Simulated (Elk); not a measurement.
**SnSe under changes of volume**

One of the cells (27.271 Å³/atom); the others are scaled copies at fixed shape and fractional positions:

```xyz
2
Lattice="0.0000 3.0100 3.0100 3.0100 0.0000 3.0100 3.0100 3.0100 0.0000" Properties=species:S:1:pos:R:3 pbc="T T T"
Sn    0.0000    0.0000    0.0000
Se    3.0100    3.0100    3.0100
```

Measurements of this composition are mostly on another form, of space group No. 62.

| Item | Value |
| --- | --- |
| Program | Elk 11.2.3 (patched build) |
| Functional | LDA |
| Potentials or basis | APW+lo converged |
| rgkmax | 10 |
| k mesh | 8 × 8 × 8 |
| Occupations | fermi-dirac, width 0.05 eV |
| Spin | no spin polarisation |

| volume (Å³/atom) | energy over the lowest point (meV/atom) | gap on the mesh (eV) |
| --- | --- | --- |
| 25.635 | 0.00 | 0.78 |
| 26.180 | 2.53 | 0.75 |
| 26.725 | 8.86 | 0.70 |
| 27.271 | 18.69 | 0.61 |
| 27.816 | 31.57 | 0.53 |
| 28.362 | 47.22 | 0.45 |
| 28.907 | ? | ? |

Task: What does the run at 28.907 Å³/atom give?

Result: Energy over the lowest point 65.34 meV/atom; gap on the mesh 0.38 eV.

Worked out: A Birch-Murnaghan fit of order 3 (a polynomial in V^(-2/3)) to the other rows has its minimum at 25.58 Å³/atom, just outside them, with B0 = V·E''(V) = 60 GPa and B' = 4.2. It gives 65.32 meV/atom at 28.907 Å³/atom, against the run's 65.34. A parabola through the other rows of the gap, of slope -5.89 eV per unit of ln V there, extrapolates to 0.34 eV, against the run's 0.38.

Energies are extrapolated to zero smearing.

Caveats: spin-orbit coupling is left out, which moves the levels of the heavy elements.

A mesh can miss the band edges.

Time and hardware: 7 timed runs behind this (LDA equation of state; inputs of 2 atoms) took 22 to 26 s of wall time each (median 24 s), on 4 threads of Arm Neoverse V2. Launch command: `OMP_NUM_THREADS=4 elk`. The hosts were shared with other jobs.
